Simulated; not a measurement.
Runs of the program on BaHg. The structure is cubic, space group Pm-3m (No. 221). The conventional cell has a = 4.179 Å, b = 4.179 Å, c = 4.179 Å, α = 90.00°, β = 90.00°, γ = 90.00°. Around Hg (site symmetry m-3m) lie 8 Ba at 3.62 Å. Around Ba (site symmetry m-3m) lie 8 Hg at 3.62 Å. The cell comes from a database or a generator and needn't be the stable form of this composition.

```csv
level,gap on the mesh (eV),pressure (GPa),relaxed volume (Å³/atom)
r2SCAN+D4,none,0.0,35.65
r2SCAN,none,0.0,36.17
r2SCAN+D3(BJ)-ATM,none,0.0,(b)
r2SCAN+rVV10,none,0.0,35.03
r2SCAN+D3(BJ),none,0.0,(a)
```

Alike in all rows: task relaxation of cell and atoms; potentials or basis built-in PAW; no spin polarisation; cell relaxed; k mesh 7 × 7 × 7; cutoff (eV) 500; smearing fermi-dirac 0.05 eV.

Fill in the values left out.

(a) 35.22; (b) 35.41.

Caveats: the plane-wave basis is chosen anew once the cell has moved, so the energies of steps on either side of that aren't comparable; the PAW data sets come from PBE, with cores solved anew for the run's functional, which leaves a small shift of forces and pressure; pairwise dispersion overbinds metals, which lowers pressure and volume (some runs); the dispersion damping was fitted for another functional or another form of the correction (some runs).

A k mesh can miss the band edges, and the runs leave out spin-orbit coupling on Ba, Hg.

A gap of «none» marks a metal or a gap under the smearing width.

Cost: 5 timed runs behind this (inputs of 2 atoms) took 9.8 to 17 s of wall time each (median 11 s), on 2 threads of Arm Neoverse V1. Among them: r2SCAN cell relaxation, 9.8 s; r2SCAN+D3(BJ) cell relaxation, 9.9 s; r2SCAN+D4 cell relaxation, 11 s. Each time covers all that its run computed. The hosts were shared, so the times are rough. The program was a development build.
